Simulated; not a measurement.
**LaP: the effect of functional**

The system is LaP.

```xyz
2
Lattice="0.0000 2.9923 2.9923 2.9923 0.0000 2.9923 2.9923 2.9923 0.0000" Properties=species:S:1:pos:R:3 pbc="T T T"
La    0.0000    0.0000    0.0000
P     2.9923    2.9923    2.9923
```

The cell isn't the ideal one: volume scaled by 0.98.

Alike in all runs:

| Quantity | Value |
| --- | --- |
| Program | unnamed code |
| Task | single point |
| Potentials or basis | built-in PAW |
| k mesh | 8 × 8 × 8 |
| Occupations | fermi-dirac, width 0.05 eV |
| Spin | no spin polarisation |

```tsv
functional	cutoff	pressure (GPa)
LDA	420 eV (not typed: the program's choice for these potentials)	?
PBEsol	420 eV (not typed: the program's choice for these potentials)	-0.2
r2SCAN	500 eV (not typed: the program's choice for these potentials)	3.6
```

Task: What does the run with functional LDA give?

Result: Pressure -1.8 GPa.

Caveats: the PAW data sets come from PBE, with cores solved anew for the run's functional, which leaves a small shift of forces and pressure; the magnetic or orbital state may not be the lowest (some runs).

Time and hardware: 3 timed runs behind this (inputs of 2 atoms) needed 0.86 to 4.5 s of wall time each, on 1 to 2 threads of Arm Neoverse V1 or Intel Xeon at 2.3 GHz. The hosts were shared, and the program was a development build.
